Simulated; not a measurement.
Runs of the program on Si. The structure is cubic, space group Fd-3m (No. 227). The conventional cell has a = 5.444 Å, b = 5.444 Å, c = 5.444 Å, α = 90.00°, β = 90.00°, γ = 90.00°. Around Si (site symmetry -43m) lie 4 Si at 2.36 Å.

| task | level | cell | k mesh | smearing | atoms under strain | points for each segment of the path | gap on the mesh (eV) | pressure (GPa) | relaxed volume (Å³/atom) |
| --- | --- | --- | --- | --- | --- | --- | --- | --- | --- |
| single point | PBE | as given | 8 × 8 × 8 | gaussian 0.017 eV | - | - | 0.63 | 1.3 | - |
| single point | PBE | as given | 8 × 8 × 8 | gaussian 0.025 eV | - | - | 0.63 | 1.3 | - |
| relaxation of cell and atoms | revPBE | relaxed | 8 × 8 × 8 | fermi-dirac 0.05 eV | - | - | (a) | 0.0 | 20.72 |
| relaxation of cell and atoms | RPBE | relaxed | 8 × 8 × 8 | fermi-dirac 0.05 eV | - | - | 0.74 | 0.0 | 20.81 |
| single point | PBE | as given | 8 × 8 × 8 | gaussian 0.021 eV | - | - | 0.63 | 1.3 | - |
| single point | PBE | as given | 8 × 8 × 8 | gaussian 0.026 eV | - | - | 0.63 | 1.3 | - |
| relaxation of cell and atoms | BLYP+D3(BJ) | relaxed | 8 × 8 × 8 | fermi-dirac 0.05 eV | - | - | 0.82 | 0.0 | 19.83 |
| Born charges and dielectric tensor | LDA | as given | 8 × 8 × 8 | fixed | - | - | 0.53 | - | - |
| elastic constants | PBEsol | as given | 6 × 6 × 6 | fixed | relaxed | - | (b) | -0.4 | - |
| relaxation of cell and atoms | PBE+D3(BJ) | relaxed | 8 × 8 × 8 | fermi-dirac 0.05 eV | - | - | 0.61 | 0.0 | 19.92 |
| band structure | revPBE | as given | 8 × 8 × 8 | fermi-dirac 0.05 eV | - | 14 | 0.67 | 2.5 | - |
| relaxation of cell and atoms | revPBE+D4 | relaxed | 8 × 8 × 8 | fermi-dirac 0.05 eV | - | - | 0.62 | 0.0 | 19.62 |

Alike in all rows: potentials or basis built-in PAW; no spin polarisation; cutoff (eV) 420.

Problem. Estimate the missing entries.

Solution. (a) 0.71; (b) 0.60.

Caveats: the PAW data sets come from PBE, with cores solved anew for the run's functional, which leaves a small shift of forces and pressure (some runs); the plane-wave basis is chosen anew once the cell has moved, so the energies of steps on either side of that aren't comparable (some runs); the gap is small at this level, which inflates the dielectric constant (some runs).

A k mesh can miss the band edges.

Cost: 12 timed runs behind this (inputs of 2 atoms) took 0.69 to 11 s of wall time each (median 2.3 s), on 2 threads of Intel Xeon at 2.7 GHz. For example: PBE single point (4 runs), 0.69 to 0.77 s each; PBE+D3(BJ) cell relaxation, 1.9 s; revPBE band structure, 2.3 s; revPBE+D4 cell relaxation, 2.3 s; RPBE cell relaxation, 3.3 s; PBEsol elastic-constant run, 6.1 s. Launch command: `dft run input.yaml --threads 2 --pin off --max-ram 5632MiB --backend cpu --events-out ev --progress --plain --runs-dir out`. Each time covers all that its run computed. The hosts were shared with other jobs. The program was a development build.
